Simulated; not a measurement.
**Two inputs for AlH3O3**

Cell: a computed structure from the Materials Project (it need not be an observed phase), atoms as given.

Space group P-1 (No. 2); a = 5.0597, b = 6.2853, c = 7.0381 Å, α = 83.38°, β = 80.89°, γ = 81.41°.

```csv
site,Wyckoff,site symmetry,x,y,z
Al1,2i,1,0.0192,0.6651,0.3363
Al2,2i,1,0.5303,0.8352,0.1658
H5,2i,1,0.8803,0.9211,0.8787
H6,2i,1,0.3600,0.5200,0.1133
H8,2i,1,0.2192,0.2675,0.3219
H9,2i,1,0.2350,0.9717,0.6219
H11,2i,1,0.4044,0.6941,0.4990
H14,2i,1,0.2062,0.5407,0.8733
O17,2i,1,0.6994,0.1991,0.5834
O18,2i,1,0.1782,0.3783,0.4140
O19,2i,1,0.7541,0.5712,0.2171
O21,2i,1,0.2710,0.6684,0.0945
O24,2i,1,0.8125,0.9372,0.2686
O26,2i,1,0.3108,0.1028,0.1014
```

One atom of each set is listed.

Reference run. Level of theory: DFT, PBE, plane waves and PAW, scalar-relativistic, 420 eV cutoff, Γ-centred 5×4×4 k-points, Fermi–Dirac smearing 0.02 eV.

**Question.** The input is changed as follows: `basis.ecutrho_ratio`: not typed → 9. What happens to V_zz (10²¹ V/m²) and η?

**Answer.** 

```
site  V_zz reference  η reference  V_zz changed  η changed
 Al1           -0.24         0.99         -0.24       1.00
 Al2           -0.69         0.76         -0.69       0.75
  H5            3.51         0.02          3.51       0.02
  H6            3.96         0.03          3.97       0.03
  H8            3.56         0.05          3.57       0.05
  H9            3.29         0.04          3.29       0.04
 H11            3.78         0.00          3.79       0.00
 H14            3.66         0.07          3.66       0.07
 O19           11.82         0.55         11.82       0.55
 O21           11.71         0.25         11.71       0.25
 O24            9.98         0.54          9.98       0.54
 O26           10.48         0.38         10.49       0.38
```

No V_zz moves by more than 0.01. The table leaves out 2 of the 14 sites, with |V_zz| up to 11.37; their tensors move by 0.01 at most along any direction. The statements above cover all sites. SCF iterations: 7 and 7.

Timing: of two timed runs behind this (inputs of 28 atoms), the shorter took 59 s of wall time and the longer 64 s, on one thread of Intel Xeon Platinum 8259CL (Skylake/Cascade Lake). Launch command: `dft run input.yaml --threads 1 --pin off --max-ram 2560MiB --backend cpu --events-out ev --progress --plain --runs-dir out`. The hosts were shared, and the program was a development build.
